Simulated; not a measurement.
**Fermi surface of ThSb (Fm-3m)**

```xyz
2
Lattice="0.0000 3.1590 3.1590 3.1590 0.0000 3.1590 3.1590 3.1590 0.0000" Properties=species:S:1:pos:R:3 pbc="T T T"
Th    0.0000    0.0000    0.0000
Sb    3.1590    3.1590    3.1590
```

Unless marked otherwise, the numbers come from r²SCAN, all-electron LAPW, scalar-relativistic. k mesh 12×12×12, fine mesh 16×16×16, Fermi-Dirac smearing of 0.100 eV, basis error target 1 meV/atom. The lattice is the database's; the atoms were relaxed by PAW.

Levels and slopes are solved on a 16×16×16 mesh, and each state is taken as quadratic over its cell.

What is the density of states at the Fermi level, and which bare Sommerfeld coefficient follows?

N(E_F) = 0.819 states/eV/atom (both spins), so γ = (π²/3) k_B² N(E_F) = 1.93 mJ/(mol-atom K²) without electron-phonon or spin-fluctuation enhancement.

What Drude plasma energy and σ/τ do the band velocities give?

(ħω_p,α)² = (e²/ε₀VN_k) Σ_nkσ (∂E/∂k_α)² δ(E − E_F) gives ħω_p = (5.01, 5.01, 5.01) eV along x, y, z, and σ/τ = ε₀ω_p² = 5.13×10²⁰ Ω⁻¹m⁻¹s⁻¹ along x. Weighted by the density of states, the mean Fermi speed is 0.53×10⁶ m/s; the surface has an area of 11.2 Å⁻² for each spin direction.

Which bands cross the Fermi level, and what do they carry?

```tsv
band	filled part	N (states/eV/cell)	speed (10⁶ m/s)	5th to 95th percentile	area (Å⁻²)	filling
1	0.50	1.58	0.545	0.06 to 0.84	11.2	partly filled
2	0.00	0.0365	0.116	0.05 to 0.17	0.0549	nearly empty
3	0.00	0.0223	0.111	0.04 to 0.18	0.0319	nearly empty
```

Map the plane k₃ = 1/2 of the mesh: how many bands lie under the Fermi level at each point, counted from the least on the plane?

k₁ runs to the right and k₂ upwards, each from −½ to ½ with 0 in the middle (the axes needn't be at right angles):
```
0000111111111000
0000111111110000
0000011111100000
1110001111000001
1111000000000011
1111100000000111
1111100000001111
1111100000001111
1111100000001111
1111000000001111
1110000000000111
1100000111100011
0000001111110000
0000011111111000
0000111111111000
0000111111111000
```

On PAW files the program sums the optical response inside the mesh cells, interband lines and its own Drude term. Where does ε₁ rise through zero (a sharp plasmon if ε₂ is small there), and how much light is reflected?

* Fine mesh: 16, 16, 16
* Window top: 25 eV
* Line width: 0.1 eV
* Drude damping: 0.2 eV
* ε₁ rises through zero at x: 1.41, 4.8, 11.27, 14.93 eV
* ε₂ there x: 5.63, 6.71, 0.91, 0.34
* Plasma energy (x, y, z): 4.907, 4.907, 4.907 eV
* Reflectivity at 1 eV, x-polarised: 0.7729
* Reflectivity at 2 eV, x-polarised: 0.2625
* Reflectivity at 3 eV, x-polarised: 0.4043

The plasma energy here is the program's own sum at the run's smearing; it differs from the value above by up to 2 %, through mesh and smearing.

What does PAW give for the same cell?

N(E_F) = 0.821 states/eV/atom and ħω_p,x = 5.01 eV.

Caveats: no spin-orbit coupling on heavy atoms; these sums move with the mesh, by several per cent and more for small sheets; frozen-core PAW files fitted under PBE, their cores solved anew for the functional of the run.

Of two timed runs behind this (r2SCAN band structure; inputs of 2 atoms), the shorter took 3.3 min of wall time and the longer 4.9 min, on one thread of Arm Neoverse V2. Launch command: `dft run input.yaml --threads 1 --pin off --max-ram 3072MiB --backend cpu --events-out ev --progress --plain --runs-dir out`. The hosts were shared, and the program was a development build.
